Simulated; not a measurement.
# CdTe with hydrogen replacing Te — gradients around a point defect

Defect: hydrogen replacing Te, cell charge +1, 54 atoms; a supercell of CdTe (zinc blende type, F-43m) built from a structure deposited in the COD (the entry's cell lengths or inner coordinates differ somewhat from later room-temperature determinations), with all atoms left at the host's positions.

```cif
data_Cd27Te26H
_symmetry_space_group_name_H-M 'F-43m'
_symmetry_Int_Tables_number 216
_cell_length_a 19.2300
_cell_length_b 19.2300
_cell_length_c 19.2300
_cell_angle_alpha 90.000
_cell_angle_beta 90.000
_cell_angle_gamma 90.000
loop_
_atom_site_label
_atom_site_type_symbol
_atom_site_symmetry_multiplicity
_atom_site_Wyckoff_symbol
_atom_site_fract_x
_atom_site_fract_y
_atom_site_fract_z
Cd1 Cd 16 e 0.4167 0.0833 0.4167
Cd3 Cd 24 g 0.7500 0.0833 0.7500
Cd5 Cd 48 h 0.7500 0.9167 0.5833
Cd14 Cd 4 d 0.7500 0.7500 0.7500
Cd18 Cd 16 e 0.0833 0.5833 0.9167
H H 4 a 0.5000 0.0000 0.5000
Te29 Te 48 h 0.6667 0.0000 0.6667
Te32 Te 16 e 0.8333 0.8333 0.6667
Te36 Te 16 e 0.1667 0.6667 0.8333
Te42 Te 24 f 0.0000 0.6667 0.0000
```

One atom of each set is listed; the run and its k-mesh use a cell of 54 atoms with edges of 13.60, 13.60, 13.60 Å.

Level of theory: DFT, PBE, plane waves and PAW, scalar-relativistic, 420 eV cutoff, Γ-centred 2×2×2 k-points, Fermi–Dirac smearing 0.01 eV, cell charge +1.

C_Q = eQV_zz/h, which is 24.18 MHz for Q = 1 b and V_zz = 10²¹ V/m²; η = (V_xx − V_yy)/V_zz.

Moments used: Q(2H) = 2.858 mb. A dash for C_Q marks nuclei without such a moment.

(1) What gradients do the nuclei at and around the defect feel?

Answers

(1) The run is not spin-polarised.

| site | atoms alike | distance (Å) | V_zz (10²¹ V/m²) | η | C_Q (MHz) |
| --- | --- | --- | --- | --- | --- |
| H | 1 | 0.00 | 0.00 | – | 0 |
| Cd1 | 4 | 2.78 | 14.75 | 0.00 | – |
| Te29 | 12 | 4.53 | 8.30 | 0.12 | – |
| Cd5 | 12 | 5.31 | -0.49 | 0.73 | – |
| Te42 | 6 | 6.41 | -0.50 | 0.52 | – |
| Cd3 | 6 | 6.99 | -1.03 | 0.34 | – |
| Te36 | 4 | 7.85 | -1.57 | 0.00 | – |
| Te32 | 4 | 7.85 | -1.26 | 0.00 | – |
| Cd18 | 4 | 8.33 | 0.13 | 0.00 | – |
| Cd14 | 1 | 8.33 | 0.00 | – | – |

In the pure host every site is cubic and has no gradient, so all of these come from the defect and its images.

The impurity has 4 Cd at 2.78 Å.

The defect repeats with the cell of 54 atoms, so it feels its images. Cd3, Te36, Te32, Cd18 and Cd14 lie about as near to a second image as to the first, so V_zz and η there (zeros too) aren't those beside a lone defect. A uniform background compensates the cell's charge. Without spin–orbit coupling the gradients at and beside Te can be off by some per cent, at some sites by more. The neighbours have not yet relaxed around the defect (largest force 0.33 eV/Å), and relaxing can change the values around it severalfold.

A run of the calculation behind this (54 atoms in its input) took 2.4 min of wall time on 4 threads of Arm Neoverse V1, with a peak memory of 5.9 GiB. Launch command: `dft run input.yaml --threads 4 --pin off --max-ram 10240MiB --backend cpu --events-out ev --progress --plain --runs-dir out`. The machine was shared, so the time is rough. The program was a development build.
